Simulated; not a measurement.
Runs of the program on YN. It takes space group Fm-3m (No. 225, cubic). Conventional cell: a = 4.877 Å, b = 4.877 Å, c = 4.877 Å, α = 90.00°, β = 90.00°, γ = 90.00°. Around Y (site symmetry m-3m) lie 6 N at 2.44 Å. Around N (site symmetry m-3m) lie 6 Y at 2.44 Å.

```tsv
task	level	potentials or basis	k mesh	cutoff (eV)	smearing	phonons	basis error allowed	mesh quality	gap on the mesh (eV)	pressure (GPa)
phonons	PBE	all-electron LAPW, scalar-relativistic	9 × 9 × 9	240	fermi-dirac 0.05 eV	-	0.002 eV/atom	not flagged	0.24	-
single point	PBE	all-electron LAPW, scalar-relativistic	5 × 5 × 5	227	fermi-dirac 0.04 eV	-	0.002 eV/atom	coarse	(b)	(a)
phonons	PBEsol	all-electron PAW datasets made for the crystal	9 × 9 × 9	310	fermi-dirac 0.05 eV	method dfpt	-	not flagged	0.16	-
elastic constants	PBE	all-electron LAPW, scalar-relativistic	7 × 7 × 7	240	fermi-dirac 0.05 eV	-	0.002 eV/atom	not flagged	0.27	3.0
```

Alike in all rows: no spin polarisation; cell as given.

**Question.** Estimate the missing entries.

**Answer.** (a) 3.3; (b) 0.34.

Caveats: some runs use coarse meshes; an odd mesh through Γ misses points on the zone boundary, where band edges often lie; the program warned that the printed levels may be off, so bands, gaps and densities of states are rough (some runs); the cell is more than 3 GPa from zero pressure, which shifts response properties (some runs).

A k mesh can miss the band edges, and the runs leave out spin-orbit coupling on Y.

The runs don't all hold the same shells in valence.

Wall-clock times: PBE single point (2 atoms), 1.9 s; PBE elastic-constant run (2 atoms), 25 s; PBEsol phonon run, 28 s; PBE phonon run, 53 s. They ran on one thread of Arm Neoverse V2. Launch command: `dft run input.yaml --threads 1 --pin off --max-ram 3072MiB --backend cpu --events-out ev --progress --plain --runs-dir out`. The times give a sense of scale, and aren't a controlled comparison. The hosts were shared with other jobs. The program was a development build.
